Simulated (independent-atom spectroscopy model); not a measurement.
Line intensities are computed for a thin foil, without absorption or detector efficiency. Only a fixed set of main lines is modelled (Kα, Kβ; from Sc Lℓ, Lη, Lα, Lβ1-4,6,15, Lγ1-3; from Gd Mα and Mβ, which are rough), and Siegbahn partners within 80 eV are merged at their weighted mean. Lines under 0.5 % are left out. Conditions: 200 keV beam, spectrum up to 20 keV.

Q: Every element of the compound shows at least one peak. Which elements are present, and in what ratio?

| energy (keV) | relative intensity |
| --- | --- |
| 0.525 | 100.0 |
| 1.686 | 2.3 |
| 1.740 | 47.9 |
| 1.762 | 0.84 |
| 1.836 | 1.3 |
| 1.922 | 57.7 |
| 1.996 | 24.6 |
| 2.068 | 3.7 |
| 2.347 | 0.50 |
| 14.933 | 32.1 |
| 16.734 | 5.2 |
| 17.013 | 0.71 |

In this model the signal per atom, relative to the largest, is 0.495 for the peak at 0.525, 1.00 for the peak at 1.922, 0.830 for the peak at 1.740.

A: Y₂Si₂O₇. Assignments: 0.525 O Kα1,2, 1.686 Y Lℓ, 1.740 Si Kα1,2, 1.762 Y Lη, 1.836 Si Kβ1,3, 1.922 Y Lα1,2, 1.996 Y Lβ1, 2.068 Y Lβ3,4, 2.347 Y Lγ2,3, 14.933 Y Kα1,2, 16.734 Y Kβ1,3, 17.013 Y Kβ2. Intensity over signal per atom gives O 100.0/0.495 ≈ 200, Y 57.7/1.00 ≈ 58, Si 47.9/0.830 ≈ 58, in the ratio 7 : 2 : 2.
